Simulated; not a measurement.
**YP: what relativity and spin–orbit coupling change**

```xyz
2
Lattice="0.0000 2.8310 2.8310 2.8310 0.0000 2.8310 2.8310 2.8310 0.0000" Properties=species:S:1:pos:R:3 pbc="T T T"
Y     2.8310    2.8310    2.8310
P     0.0000    0.0000    0.0000
```

Atom numbers follow the list: Y1, P2.

The cell is COD entry 1537922, as deposited and not checked against the literature; nothing was relaxed.

One fixed cell is solved with PBE by LAPW (all electrons) under different relativistic treatments. Pressure is positive in compression.

The runs use a Γ-centred 10×10×10 k mesh, Fermi–Dirac smearing of 0.05 eV, basis error target 1 meV/atom, no spin polarisation.

```
                                             setting  P (GPa)
                                 scalar-relativistic     0.38
                                    non-relativistic        ?
                            with spin–orbit coupling     0.38
scalar-relativistic, inner shells corrected to Dirac     0.38
```

(1) What belongs in the row "non-relativistic", column "P (GPa)"?

Answers

(1) 0.49.

Run times: 4 timed runs behind this (inputs of 2 atoms) took 6.9 to 86 s of wall time each, on one thread of Arm Neoverse V1 (where recorded). Some hosts were shared, so the times are rough. The program was a development build.
